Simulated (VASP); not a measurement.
Here is a VASP 6.6.1 calculation.

Contents of INCAR:

```
SYSTEM = In2Pt
ALGO = Fast
EDIFF = 1E-6
ENCUT = 520
GGA = PE
ISIF = 2
ISMEAR = 0
LASPH = .True.
LCHARG = .True.
LELF = .True.
LREAL = .False.
LVHAR = .True.
LWAVE = .False.
NBANDS = 25
NELM = 100
PREC = Accurate
SIGMA = 0.1
```

KPOINTS

```
k-points
0
Gamma
  12 12 12
  0 0 0
```

POSCAR

```
In2Pt
1.0
    0.0000000000      3.2383941476      3.2383941476
    3.2383941476      0.0000000000      3.2383941476
    3.2383941476      3.2383941476      0.0000000000
In Pt
2 1
Direct
    0.2500000000      0.2500000000      0.2500000000
    0.7500000000      0.7500000000      0.7500000000
    0.0000000000      0.0000000000      0.0000000000
```

Potentials or basis: VASP PAW PBE potentials, release 64 (In_d, Pt).

The run is started by

```bash
$ cat potpaw_PBE.64/In_d/POTCAR potpaw_PBE.64/Pt/POTCAR > POTCAR
$ mpirun -np 1 vasp_std > vasp.out
```

(1) Predict the pressure.

(2) Predict the band gap on the k mesh.

Results:

(1) -0.1 GPa.

(2) none (metal or under the smearing width).

Run time: the PBE single point behind this (3 atoms in its input) took 1.9 min of wall time on one MPI rank of Intel Xeon Platinum 8488C (Sapphire Rapids). The host was shared with other jobs.
